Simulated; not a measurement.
## Notes on KBrF4

```xyz
12
Lattice="0.0000 6.1807 0.0000 6.1807 0.0000 0.0000 3.0903 3.0903 -5.5986" Properties=species:S:1:pos:R:3 pbc="T T T"
Br    0.0000    3.0903    0.0000
Br    3.0903    0.0000    0.0000
K     6.1807    6.1807   -2.7993
K     3.0903    3.0903   -2.7993
F     0.9585    4.0489   -1.3561
F     2.1318    0.9585   -1.3561
F     5.2222    2.1318   -1.3561
F     4.0489    5.2222   -1.3561
F     7.1392    8.3125   -4.2425
F     8.3125    5.2222   -4.2425
F     5.2222    4.0489   -4.2425
F     4.0489    7.1392   -4.2425
```

Level: PBE, no spin polarisation; 420 eV; 5×5×5 Γ-centred mesh; fermi-dirac occupations (width 0.1 eV); the program, fixed geometry.

Q: What is the band gap?

A: The gap is 3.32 eV, indirect (the least direct gap found is 3.35 eV).

Q: Is it stable against the elements?

A: -1.67 eV an atom against the elements' usual phases (free molecules for gases, crystals otherwise, with no correction for O₂ or N₂), so it is bound against them; other compounds may still compete. Relaxing would lower it.

Q: Where is the largest force?

A: The largest is on F5 (and as large on other atoms): 0.25 eV/Å, components (0.12, 0.12, -0.19). It makes 178° with the line to a nearest neighbour, Br1 at 1.92 Å, pointing away from it.

Q: Which element gives electrons and which takes them?

A: Bader charges in e: K +0.91, Br +1.49, F -0.60. In the mean Br gives up most and F takes most.

Q: Is the cell too large or too small?

A: The pressure is 2.3 GPa (compression positive), so with the atoms held at these fractions the cell would first expand.

Origin: a database entry at a rescaled volume.

Timing: the run behind this (12 atoms in its input) took 77 s of wall time on one thread (processor not recorded). The program was a development build.
